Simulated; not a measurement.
Runs of the program on NbIr. It takes space group P4/mmm (No. 123, tetragonal). Conventional cell: a = 2.850 Å, b = 2.850 Å, c = 3.861 Å, α = 90.00°, β = 90.00°, γ = 90.00°. Ir (site symmetry 4/mmm) is surrounded by 8 Nb at 2.79 Å and 4 Ir at 2.85 Å. Around Nb (site symmetry 4/mmm) lie 8 Ir at 2.79 Å and 4 Nb at 2.85 Å.

| task | level | k mesh | atoms under strain | points for each segment of the path | gap on the mesh (eV) | pressure (GPa) | V0 of scaled cells (Å³/atom) | B0 (GPa) |
| --- | --- | --- | --- | --- | --- | --- | --- | --- |
| elastic constants | PBEsol | 8 × 8 × 6 | relaxed | - | none | -2.1 | - | - |
| band structure | BLYP | 9 × 9 × 7 | - | 14 | none | 17.5 | - | - |
| equation of state | PBEsol | 9 × 9 × 7 | - | - | - | - | (a) | 280 |
| equation of state | LDA | 9 × 9 × 7 | - | - | - | - | 15.28 | (b) |

Alike in all rows: potentials or basis built-in PAW; no spin polarisation; cell as given; cutoff (eV) 420; smearing fermi-dirac 0.05 eV.

Question: Estimate the missing entries.

Answer: (a) 15.55; (b) 294.

Caveats: the PAW data sets come from PBE, with cores solved anew for the run's functional, which leaves a small shift of forces and pressure (some runs); the cell was scaled at fixed shape and fractional positions, which overstates the stiffness of a crystal with free parameters, most of all of layers and chains (some runs); elastic constants of metals need much finer meshes, so these are rough (some runs); so large a pressure means that the cell lies far from this level's equilibrium, or that cutoff or potentials fall short (some runs); spin-orbit coupling is left out, which moves the levels of the heavy elements (some runs).

A k mesh can miss the band edges, and the runs leave out spin-orbit coupling on Ir, Nb.

A gap of «none» marks a metal or a gap under the smearing width.

Runs at the PBE level aren't shown here.

Wall times with 2 atoms in the input: BLYP band structure, 2.1 s; LDA equation of state, 7.8 s; PBEsol equation of state, 8.1 s; PBEsol elastic-constant run, 13 s. They ran on 2 threads of Arm Neoverse V1. Launch command of the longest: `dft run input.yaml --threads 2 --pin off --max-ram 5632MiB --backend cpu --events-out ev --progress --plain --runs-dir out`. Each time covers all that its run computed. The hosts were shared, and the program was a development build.
